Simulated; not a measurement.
Input for the program (plane-wave DFT, PAW):

```yaml
crystal:
  lattice:
    - [0.0, 3.7528152781, 3.7528152781]
    - [3.7528152781, 0.0, 3.7528152781]
    - [3.7528152781, 3.7528152781, 0.0]
  atoms:
    - { symbol: Rb, position: [0.25, 0.25, 0.25] }
    - { symbol: Rb, position: [0.75, 0.75, 0.75] }
    - { symbol: S, position: [0.0, 0.0, 0.0] }
basis:
  ecutwfc: 420
kpoints:
  mp_grid: { grid: [6, 6, 6] }
hamiltonian:
  xc: pbe
scf:
  occupations: { method: gaussian, width: 0.02 }
output:
  forces: true
  stress: true
  eigenvalues: true
```

Run as
```bash
dft run input.yaml --threads 1 --pin off --max-ram 2560MiB --backend cpu --events-out ev --progress --plain --runs-dir out
```

Level of theory: DFT PBE, scalar-relativistic, plane waves, PAW.

Part of what the program printed, abridged:

```
Pseudopotentials: kind: paw
Pseudopotential: Rb, paw, valence charge 9, recommended cutoff 420 eV (normal)
Pseudopotential: S, paw, valence charge 6, recommended cutoff 420 eV (normal)
Functional definition: PBE
Crystal: 3 atoms, lattice volume = 105.706 Å³
Basis set: ecut = 420 eV, 2085 PW (Γ), exchange–correlation on 72×72×72 points (8 copies of the dense FFT grid, shifted against one another)
Bands: 16, of which v1, the nominal top of the filled ones, is band 12 counted from 1 (11 counted from 0)
Symmetry: 48 space group operations
Space group: Fm-3m (ITA 225), of the structure as read, at distance tolerance 4.7e-5 Å
k-points: 16 of 216
Initial density: superposition of atomic densities (neutral atoms: chi_scale 0, normalization atom), corrected by the library's trained network
Initial wavefunctions: pseudopotential atomic-orbital guess
Functional: x = pbe(κ = 0.804, μ = 0.21951497), c = pbe(β = 0.06672455)
SCF iter   1: F=—  HF=-7439.701441 eV  |F-HF|=—  |Δ(HF+E_count)|=         —  Δρ=3.48e-4  dr2=3.10e-4  ethr=1.77e-3  ⟨swp⟩=8.3  Hψ=1581  notcnv=0
SCF iter   2: F=—  HF=-7439.701992 eV  |F-HF|=—  |Δ(HF+E_count)|=   5.51e-4  Δρ=1.60e-4  dr2=3.13e-5  ethr=1.29e-6  ⟨swp⟩=3.2  Hψ=769  notcnv=0
SCF iter   3: F=—  HF=-7439.702011 eV  |F-HF|=—  |Δ(HF+E_count)|=   1.89e-5  Δρ=7.52e-5  dr2=4.60e-6  ethr=1.30e-7  ⟨swp⟩=2.0  Hψ=370  notcnv=0
SCF iter   4: F=—  HF=-7439.702051 eV  |F-HF|=—  |Δ(HF+E_count)|=   3.97e-5  Δρ=2.51e-5  dr2=7.58e-7  ethr=1.92e-8  ⟨swp⟩=2.0  Hψ=436  notcnv=0
SCF iter   5: F=-7439.702055 eV  HF=-7439.702054 eV  |F-HF|=1.75e-7  |Δ(HF+E_count)|=   3.75e-6  Δρ=9.16e-6  dr2=7.72e-8  ethr=3.16e-9  ⟨swp⟩=2.1  Hψ=413  notcnv=0
SCF iter   6: F=-7439.702055 eV  HF=-7439.702055 eV  |F-HF|=5.16e-9  |Δ(HF+E_count)|=   2.42e-7  Δρ=1.25e-6  dr2=1.84e-9  ethr=3.22e-10  ⟨swp⟩=4.1  Hψ=1339  notcnv=0
SCF 1 converged in 6 iterations: F = -7439.702055 eV  dr2 = 1.84e-9
SCF converged after 6 iterations
Free energy (F): -7439.702055 eV
Harris-Foulkes:  -7439.702055 eV  (|F-HF|=5.16e-9)
Internal energy: -7439.702055 eV  (E = F + TS)
E sigma→0 (E₀):  -7439.702055 eV
Fermi energy:    5.073465 eV
--- Per-component energies (eV) ---
  E_band       = -153.393671
  E_kinetic    = 495.664322
  E_local      = -1233.165268  (includes V_loc(G=0)·N_el)
  E_nonlocal   = 375.045657
  E_hartree    = 326.369557
  E_xc         = -360.976561
  E_vxc        = -364.832123  (∫ρ·V_xc dr)
  E_paw        = -5836.319833  (= ΣΔE_a)
  E_vpaw       = -78.845914  (= ΣTr[D̂ρ^β])
  E_aug_tail   =  0.000000  (compensation charges beyond the density's cutoff)
  E_ewald      = -1206.319928
  E_smearing   =  0.000000  (= −TS)
--- Forces (eV/Å), atoms counted from 1 ---
  atom   1  Rb     0.00000000     0.00000000     0.00000000
  atom   2  Rb     0.00000000     0.00000000     0.00000000
  atom   3  S      0.00000000     0.00000000     0.00000000
--- Stress (GPa, compression-positive) ---
        2.664402       0.000000       0.000000
        0.000000       2.664402       0.000000
        0.000000       0.000000       2.664402
  P = ⅓ Tr σ = 2.6644 GPa (26.644 kbar)
--- Band table (eV; the first three rows and the last of 16) ---
  k-point 0: bands = ["-22.1766", "-22.0071", "-6.4853", "-6.4853", "-6.4853", "-5.9983", "-5.9983", "-5.9983", "-5.8081", "3.4355", "3.4355", "3.4355", "6.1928", "8.6232", "8.6232", "10.9237"]
  k-point 1: bands = ["-22.1646", "-22.0180", "-6.5109", "-6.4594", "-6.4594", "-6.3213", "-6.0379", "-6.0379", "-5.4510", "3.3568", "3.5036", "3.5036", "6.7600", "8.7660", "8.7660", "10.2974"]
  k-point 2: bands = ["-22.1326", "-22.0479", "-6.7638", "-6.3843", "-6.3843", "-6.3478", "-6.1404", "-6.1404", "-5.1616", "3.3594", "3.6461", "3.6461", "7.7537", "9.1462", "9.1462", "9.6662"]
  k-point 15: bands = ["-22.1025", "-22.0745", "-7.2086", "-6.6793", "-6.4651", "-6.1056", "-5.8942", "-5.8588", "-5.0783", "3.2926", "3.7396", "3.9450", "7.3124", "9.0598", "9.5843", "10.4522"]
```

The run converged.

It took 1.6 s on 1 thread of Intel(R) Xeon(R) Platinum 8488C (Sapphire Rapids), on a shared host, peak memory 0.45 GiB.